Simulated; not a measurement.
# FeCo (Wairauite): further runs on the relaxed cell, part 3 of 3

The task, for FeCo (Wairauite): relax it again with other functionals.

DFT PBE, scalar-relativistic, plane waves, PAW. Steps at another level of theory say so in their titles or inputs.

### 4 The cell under PBE+D3(BJ)

Input file input.yaml:

```yaml
crystal:
  lattice:
    - [2.8448777287, 0.0, 0.0]
    - [0.0, 2.8448777287, 0.0]
    - [0.0, 0.0, 2.8448777287]
  atoms:
    - { symbol: Fe, position: [0.5, 0.5, 0.5], spin: 3.09 }
    - { symbol: Co, position: [0.0, 0.0, 0.0], spin: 2.02 }
basis:
  ecutwfc: 420
kpoints:
  mp_grid: { grid: [14, 14, 14] }
hamiltonian:
  xc: pbe
  dispersion: d3bj
scf:
  occupations: { method: gaussian, width: 0.1 }
output:
  forces: true
  stress: true
  eigenvalues: true
  populations: true
magnetization:
  spin_polarized: true
relax:
  adjacent_minimum: "off"
  f_tol: 0.005
  max_steps: 50
  cell: { stress_tol: 0.05 }
```

Command:

```sh
dft run input.yaml --threads 1 --pin off --max-ram 2560MiB --backend cpu --events-out ev --progress --plain --runs-dir out
```

Standard output:

```text
Warning: RAYON_NUM_THREADS=1 ignored (pool sized by the plan → 1); use --threads N
Engine: dft, x86_64-unknown-linux-gnu
Pseudopotentials: kind: paw
Pseudopotential: Fe, paw, valence charge 16, recommended cutoff 420 eV (normal), Fe.paw
Pseudopotential: Co, paw, valence charge 17, recommended cutoff 420 eV (normal), Co.paw
Functional definition: PBE
  parameter kappa = 0.804
  parameter beta = 0.06672455060314922
  exchange = pbe_x(kappa = kappa, mu = beta*pi^2/3)
  correlation = pbe_c(beta = beta)
Crystal: 2 atoms, lattice volume = 23.025 Å³
Basis set: ecut = 420 eV, 461 PW (Γ), exchange–correlation on 40×40×40 points (8 copies of the dense FFT grid, shifted against one another)
Bands: 24, of which v1, the nominal top of the filled ones, is band 17 counted from 1 (16 counted from 0)
Symmetry: 48 space group operations
Space group: Pm-3m (ITA 221), of the structure as read, at distance tolerance 2.8e-5 Å
Magnetic group: BNS 221.92 (UNI 1594), of the structure as read, at distance tolerance 2.8e-5 Å
k-points: 120 of 2744
Non-local potential: Fe, projectors of the file, l = 0: 3, l = 1: 2, l = 2: 3, l = 3: 1
Non-local potential: Co, projectors of the file, l = 0: 3, l = 1: 2, l = 2: 3, l = 3: 1
PAW form: soft (Blöchl's): semilocal exchange-correlation on the pseudo side does not see the compensation charge
PAW one-centre angular grid: Fe, 590 points (default); XC on 64 Gauss nodes
PAW one-centre angular grid: Co, 590 points (default); XC on 64 Gauss nodes
Initial density: superposition of atomic densities (chi_scale 0.1, normalization cell)
Starting moments: Σ|m| = 5.11 μB on 2 of 2 sites
Initial wavefunctions: pseudopotential atomic-orbital guess
Functional: x = pbe(κ = 0.804, μ = 0.2195149727645171), c = pbe(β = 0.06672455060314922)
SCF iter   1: F=—  HF=-9607.126718 eV  |F-HF|=—  |Δ(HF+E_count)|=         —  Δρ=9.10e-2 (↑3.63e-2 ↓9.10e-2)  dr2=2.12e0  dr2_m=2.24e-1  M=4.787 μB ∫|m|=4.877 μB  β_m=0.30  ethr=3.10e-3  ⟨swp⟩=4.8  Hψ=20841  notcnv=0
Mixer restart at iter 1: flushing history
preconditioner: auto → none  [metal: Δε(μ)=0.007 eV  Ē_g=9.908 eV  σ=0.100 eV  W_gap=0.04  n_scr=6 (ndim 8)  ℏωp=31.9 eV  f_vac=0.000  D(μ)=0.87/eV (n_scr^D=6)  sad-step TF]
SCF iter   2: F=—  HF=-9606.515978 eV  |F-HF|=—  |Δ(HF+E_count)|=   6.11e-1  Δρ=4.36e-2 (↑1.51e-2 ↓4.36e-2)  dr2=2.43e-1  dr2_m=1.44e-1  M=4.763 μB ∫|m|=4.892 μB  β_m=0.39  ethr=3.10e-3  ⟨swp⟩=2.4  Hψ=10055  notcnv=0  defer=459
SCF iter   3: F=—  HF=-9607.042732 eV  |F-HF|=—  |Δ(HF+E_count)|=         —  Δρ=1.74e-2 (↑1.52e-2 ↓1.74e-2)  dr2=5.52e-2  dr2_m=3.42e-2  M=4.668 μB ∫|m|=4.849 μB  β_m=0.39  ethr=7.37e-4  ⟨swp⟩=2.5  Hψ=8870  notcnv=0  defer=459
Mixer restart at iter 3: flushing history
SCF iter   4: F=—  HF=-9607.260084 eV  |F-HF|=—  |Δ(HF+E_count)|=   2.17e-1  Δρ=1.91e-2 (↑1.33e-2 ↓1.91e-2)  dr2=1.30e-1  dr2_m=1.29e-2  M=4.616 μB ∫|m|=4.819 μB  β_m=0.35  ethr=1.67e-4  ⟨swp⟩=2.1  Hψ=10937  notcnv=0  defer=451
SCF iter   5: F=—  HF=-9607.344113 eV  |F-HF|=—  |Δ(HF+E_count)|=   8.40e-2  Δρ=7.36e-3 (↑7.36e-3 ↓7.23e-3)  dr2=9.47e-3  dr2_m=6.84e-3  M=4.598 μB ∫|m|=4.816 μB  β_m=0.42  ethr=1.67e-4  ⟨swp⟩=2.1  Hψ=9481  notcnv=0  defer=454
SCF iter   6: F=—  HF=-9607.487156 eV  |F-HF|=—  |Δ(HF+E_count)|=   1.43e-1  Δρ=4.90e-3 (↑2.69e-3 ↓4.90e-3)  dr2=6.23e-3  dr2_m=1.33e-3  M=4.556 μB ∫|m|=4.802 μB  β_m=0.66  ethr=2.87e-5  ⟨swp⟩=2.0  Hψ=11974  notcnv=0  defer=455
SCF iter   7: F=—  HF=-9607.513688 eV  |F-HF|=—  |Δ(HF+E_count)|=   2.65e-2  Δρ=2.34e-3 (↑1.39e-3 ↓2.34e-3)  dr2=1.65e-3  dr2_m=1.98e-4  M=4.543 μB ∫|m|=4.802 μB  β_m=0.62  ethr=1.89e-5  ⟨swp⟩=2.2  Hψ=8679  notcnv=0  defer=454
SCF iter   8: F=—  HF=-9607.516719 eV  |F-HF|=—  |Δ(HF+E_count)|=   3.03e-3  Δρ=5.74e-4 (↑5.74e-4 ↓3.92e-4)  dr2=1.21e-4  dr2_m=3.28e-6  M=4.538 μB ∫|m|=4.803 μB  β_m=0.50  ethr=4.99e-6  ⟨swp⟩=2.0  Hψ=10192  notcnv=0  defer=454
SCF iter   9: F=—  HF=-9607.516675 eV  |F-HF|=—  |Δ(HF+E_count)|=   4.45e-5  Δρ=1.47e-4 (↑9.03e-5 ↓1.47e-4)  dr2=4.26e-6  dr2_m=1.87e-6  M=4.538 μB ∫|m|=4.803 μB  β_m=0.75  ethr=3.67e-7  ⟨swp⟩=2.3  Hψ=8070  notcnv=0  defer=454
SCF iter  10: F=—  HF=-9607.516677 eV  |F-HF|=—  |Δ(HF+E_count)|=   2.14e-6  Δρ=2.57e-5 (↑1.68e-5 ↓2.57e-5)  dr2=1.79e-7  dr2_m=3.10e-8  M=4.538 μB ∫|m|=4.804 μB  β_m=0.82  ethr=1.29e-8  ⟨swp⟩=2.1  Hψ=7430  notcnv=0  defer=454
SCF iter  11: F=—  HF=-9607.516677 eV  |F-HF|=—  |Δ(HF+E_count)|=   1.03e-9  Δρ=3.66e-6 (↑3.66e-6 ↓3.65e-6)  dr2=1.50e-9  dr2_m=1.98e-9  M=4.538 μB ∫|m|=4.804 μB  β_m=0.87  ethr=5.43e-10  ⟨swp⟩=2.2  Hψ=8873  notcnv=0  defer=454
SCF iter  12: F=-9607.516677 eV  HF=-9607.516677 eV  |F-HF|=1.15e-8  |Δ(HF+E_count)|=   2.54e-9  Δρ=6.43e-6 (↑1.46e-6 ↓6.43e-6)  dr2=1.25e-8  dr2_m=1.45e-9  M=4.538 μB ∫|m|=4.804 μB  ethr=4.55e-12  ⟨swp⟩=4.8  Hψ=20479  notcnv=0
SCF 1 converged in 12 iterations: F = -9607.516677 eV  dr2 = 1.25e-8
relax step   1: F+E_penalty+E_count = -9607.51667699 eV  Δ(F+E_penalty+E_count) = +0.000e0 eV  max|allowed force component| = 6.469e-29 eV/Å  Δτ_max = 0.0000 Å  P = -5.370 GPa  Ω = 23.025 Å³  (12 SCF iters, dr2 threshold 1.00e-7 eV, accepted)
[... 17 lines left out ...]
relax step   2: F+E_penalty+E_count = -9607.52603235 eV  Δ(F+E_penalty+E_count) = -9.355e-3 eV  max|allowed force component| = 5.259e-30 eV/Å  Δτ_max = 0.0000 Å  P = -1.998 GPa  Ω = 22.636 Å³  energy of the carried Pulay correction = +3.538e-4 eV  (10 SCF iters, dr2 threshold 2.00e-7 eV, accepted)
[... 13 lines left out ...]
relax step   3: F+E_penalty+E_count = -9607.52758535 eV  Δ(F+E_penalty+E_count) = -1.553e-3 eV  max|allowed force component| = 1.052e-30 eV/Å  Δτ_max = 0.0000 Å  P = +0.088 GPa  Ω = 22.412 Å³  energy of the carried Pulay correction = +5.605e-4 eV  (9 SCF iters, dr2 threshold 2.00e-7 eV, accepted)
[... 11 lines left out ...]
relax step   4: F+E_penalty+E_count = -9607.52757930 eV  Δ(F+E_penalty+E_count) = +6.045e-6 eV  max|allowed force component| = 1.183e-30 eV/Å  Δτ_max = 0.0000 Å  P = -0.000 GPa  Ω = 22.421 Å³  energy of the carried Pulay correction = +5.518e-4 eV  (7 SCF iters, dr2 threshold 1.95e-8 eV, accepted)
[... 13 lines left out ...]
relax step   5: F+E_penalty+E_count = -9607.52707542 eV  Δ(F+E_penalty+E_count) = +5.039e-4 eV  max|allowed force component| = 3.221e-30 eV/Å  Δτ_max = 0.0000 Å  P = -0.009 GPa  Ω = 22.421 Å³  stress off target by 9.03e-3 GPa  SCF on the basis re-selected at this cell (its energy is not comparable with the rows above)  (10 SCF iters)
basis re-selected at this cell: Δ(F+E_penalty+E_count) = +5.039e-4 eV, ΔP = -0.009 GPa vs the last step (what re-selecting the basis moved, of the pressure what is left beyond the Pulay correction that the steps carried, after the strain that the cell walked since its last selection, with what the two solves' SCF thresholds leave and, on support functions, any second-order correction that the steps lacked; it is no measure of the basis error at this ecutwfc). This SCF's stress stands 9.03e-3 GPa from its target on what of the cell is left free (relax.cell.stress_tol is 5.00e-2 GPa) and its largest allowed force component is 3.22e-30 eV/Å (relax.f_tol is 5.00e-3 eV/Å): within both
SCF converged after 10 iterations
Magnetization: 4.5189 μB (18.7594 up, 14.2406 down)
Absolute magnetization: 4.7677 μB (∫|ρ↑−ρ↓|, with the PAW one-centre terms)
Spin contamination: 0.0765 ħ² per cell (⟨S²⟩ above its minimum at these occupations)
Per-site moments (μB) at R_I (Å): [(2.7835917220790587, 1.0073349571654753), (1.829151544640006, 1.0073349571654753)]
Free energy (F): -9607.527075 eV
Harris-Foulkes:  -9607.527075 eV  (|F-HF|=9.09e-12)
Internal energy: -9607.520169 eV  (E = F + TS)
E sigma→0 (E₀):  -9607.523622 eV
Entropy (-TS):   -0.006906 eV (-3.453 meV/atom)
Fermi energy:    18.944388 eV
--- Per-component energies (eV) ---
  E_band       = -462.790420
  E_kinetic    = 802.334285
  E_local      = -4930.126854  (includes V_loc(G=0)·N_el)
  E_nonlocal   = 674.293908
  E_hartree    = 2067.857909
  E_xc         = -276.674968
  E_vxc        = -356.686743  (∫ρ·V_xc dr)
  E_paw        = -2882.311072  (= ΣΔE_a)
  E_vpaw       = -788.321552  (= ΣTr[D̂ρ^β])
  E_aug_tail   = 0.001031  (compensation charges beyond the density's cutoff)
  E_ewald      = -5062.129703
  E_disp       = -0.764706  (pairwise vdW)
  E_smearing   = -0.006906  (= −TS)
  E_closure    = -0.000000  (closes the sum)
  Σ components = -9607.527075   (vs F -9607.527075, Δ=0.00e0)
--- Forces (eV/Å), atoms counted from 1 ---
  atom   1  Fe     0.00000000    -0.00000000     0.00000000
  atom   2  Co     0.00000000     0.00000000    -0.00000000
  max |Σ_I F_I| component: 8.55e-30 eV/Å
--- Stress (GPa, compression-positive) ---
       -0.009033       0.000000       0.000000
        0.000000      -0.009033      -0.000000
        0.000000      -0.000000      -0.009033
  P = ⅓ Tr σ = -0.0090 GPa (-0.090 kbar)
--- Band table (eV; the first three rows and the last of 240) ---
  k-point 0 ↑: bands = ["-77.5605", "-70.0301", "-40.7986", "-40.7986", "-40.7986", "-36.0302", "-36.0302", "-36.0302", "9.6414", "13.3591", "13.3591", "15.7767", "15.7767", "15.7767", "16.9326", "16.9326", "18.0845", "18.0845", "18.0845", "28.0688", "28.0688", "28.0688", "33.7808", "33.7808"]
  k-point 1 ↑: bands = ["-77.5603", "-70.0299", "-40.8006", "-40.7983", "-40.7983", "-36.0338", "-36.0302", "-36.0302", "9.7477", "13.4026", "13.4037", "15.7759", "15.7759", "15.8045", "16.8882", "16.9502", "18.0004", "18.0004", "18.0545", "27.2937", "28.2652", "28.2652", "33.8124", "34.3529"]
  k-point 2 ↑: bands = ["-77.5598", "-70.0292", "-40.8061", "-40.7974", "-40.7974", "-36.0437", "-36.0300", "-36.0300", "10.0621", "13.5278", "13.5313", "15.7769", "15.7769", "15.8865", "16.7567", "17.0016", "17.7711", "17.7711", "17.9662", "25.6461", "28.8297", "28.8297", "33.9089", "35.2610"]
  k-point 119 ↓: bands = ["-75.2994", "-66.7435", "-38.6395", "-38.6395", "-38.6395", "-32.9013", "-32.9013", "-32.9013", "16.1790", "16.1790", "16.1790", "16.5708", "16.5708", "16.5708", "19.5893", "19.5893", "20.5094", "20.5094", "27.4728", "27.4728", "27.4728", "27.8172", "27.8172", "27.8172"]
--- Relaxed structure (4 steps of the walk, 4 accepted, 1 SCFs on fresh bases) ---
  F+E_penalty+E_count = -9607.52707542 eV   max|allowed force component| = 3.221e-30 eV/Å   (the final SCF, on the basis selected at the relaxed cell)
  cell:  # Å, volume = 22.4212 Å³
    - [2.819806587556884, 1.925929944387236e-34, -1.925929944387236e-34]
    - [-1.9259299443872363e-34, 2.819806587556884, 3.209883240645393e-35]
    - [-2.5679065925163143e-34, -6.419766481290786e-35, 2.819806587556884]
  atoms:
    - { symbol: Fe, position: [0.5, 0.5, 0.5] }
    - { symbol: Co, position: [5.641513531957678e-35, -2.8207567659711586e-36, 8.462270297944202e-36] }
--- Löwdin populations: 2 sites ---
  site symbol       q [e]    m [muB]
     0     Fe     15.7479     2.8442
     1     Co     16.7688     1.8199
  spilling = 0.014648 (of n_electrons = 33.000000)
```

Run time: 29 s. Hardware: 1 thread of Intel Xeon 6975P-C (Granite Rapids), shared host; peak memory 0.49 GiB.

The steps of the relaxation:

```
step  energy from step 1 (eV/cell)  largest force component (eV/Å)  pressure (GPa)  volume (Å³)
   1                        0.0000                          0.0000           -5.37        23.02
   2                       -0.0094                          0.0000           -2.00        22.64
   3                       -0.0109                          0.0000            0.09        22.41
   4                       -0.0109                          0.0000            0.00        22.42
   5                       -0.0104                          0.0000           -0.01        22.42
```

Step 1 is the start. Step 5 repeats the geometry before it on a plane-wave basis chosen anew for that cell, so its energy need not be comparable with the rows above.

|  | before | after | change |
| --- | --- | --- | --- |
| a (Å) | 2.845 | 2.820 | -0.9 % |
| b (Å) | 2.845 | 2.820 | -0.9 % |
| c (Å) | 2.845 | 2.820 | -0.9 % |
| volume (Å³/atom) | 11.51 | 11.21 | -2.6 % |
| shortest distance (Å) | 2.464 | 2.442 | -0.9 % |
| space group (0.01 Å) | Pm-3m | Pm-3m | same |

Forces and stress were held to the start's 48 operations: a distortion of lower symmetry was not tested.

By site:

```tsv
atom	moment in the atom's sphere (μB)	Löwdin electrons
Fe1	2.78	15.75
Co2	1.83	16.77
```

The Löwdin counts miss 0.48 of the 33 electrons, which the atomic orbitals do not span, so they are no charges.

### 5 Relaxed cells side by side

Lengths are those of the vectors of the cell that was run.

```tsv
functional	a (Å)	b (Å)	c (Å)	volume (Å³/atom)	against the listed cell	gap on the mesh (eV)
PBE	2.845	2.845	2.845	11.51	-1.3 %	0.00
PBEsol	2.802	2.802	2.802	11.00	-5.6 %	0.00
LDA	2.764	2.764	2.764	10.56	-9.4 %	0.00
PBE+D3(BJ)	2.820	2.820	2.820	11.21	-3.9 %	0.00
```

### 6 Reading

What follows sums up all 3 parts.

The volumes rise in the order LDA, PBEsol, PBE+D3(BJ), PBE, over 9.0 %. PBE comes nearest to the reported cell (-1.3 %), which holds thermal expansion that these runs lack.
